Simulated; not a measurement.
Ag: the effect of functional

Ag:

```xyz
2
Lattice="2.8904 0.0000 0.0000 -1.4452 2.5032 0.0000 0.0000 0.0000 4.7253" Properties=species:S:1:pos:R:3 pbc="T T T"
Ag    1.4452    0.8344    3.5439
Ag    0.0000    1.6688    1.1813
```

This isn't the form of Ag at room conditions, which is fcc.

The cell isn't the ideal one: volume scaled by 0.96.

Alike in all runs:

* Program: an electronic-structure code
* Task: single point
* Potentials or basis: all-electron LAPW, scalar-relativistic
* Cutoff: 240 eV (chosen from the basis error)
* Basis error allowed: 0.001 eV/atom
* k mesh: 10 × 10 × 6
* Occupations: fermi-dirac, width 0.05 eV
* Spin: no spin polarisation

Problem. One run gave: pressure -2.4 GPa. Which functional did it use?
A. PBEsol
B. r2SCAN
C. LDA

Solution. A.

```tsv
functional	pressure (GPa)
LDA	-7.0
PBEsol	-2.4
r2SCAN	1.7
```

Timing: 3 timed runs behind this (inputs of 2 atoms) needed 12 to 24 s of wall time each, on one thread of Intel Xeon at 2.7 GHz. The hosts were shared, and the program was a development build.
